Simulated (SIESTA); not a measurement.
TiSe:

```
Se Ti
1.0
     3.55900    0.00000    0.00000
    -1.77950    3.08218    0.00000
     0.00000    0.00000    6.22000
Se Ti
2 2
Cartesian
  1.7795 1.0274 4.6650
  0.0000 2.0548 1.5550
  0.0000 0.0000 3.1100
  0.0000 0.0000 0.0000
```

Program: SIESTA 5.4.2. Alike in all runs: no spin polarisation; cell as given; k mesh 9 × 9 × 5; smearing fermi-dirac 0.05 eV; grid cutoff 800 Ry; energy shift 0.003 Ry.

Problem. Order these runs on this cell by their pressure, lowest first.
A. level PBEsol; potentials or basis PseudoDojo 0.4 standard (PBEsol files), DZP (energy shift 0.003 Ry; two zetas on semicore shells)
B. level LDA; potentials or basis PseudoDojo 0.4 standard (LDA files), DZP (energy shift 0.003 Ry; two zetas on semicore shells)
C. level PBE; potentials or basis PseudoDojo 0.4 standard (PBE files), DZP (energy shift 0.003 Ry; two zetas on semicore shells)

Solution. B (-1.1 GPa), A (2.2 GPa), C (7.4 GPa).

Caveats: the basis of atomic orbitals isn't converged, which shifts pressures, moduli and gaps.

Time and hardware: 3 timed runs behind this (inputs of 4 atoms) needed 1.8 to 2.5 min of wall time each, on one thread of Arm Neoverse V1 or Intel Xeon 6975P-C (Granite Rapids). The hosts were shared with other jobs, which can slow a run.
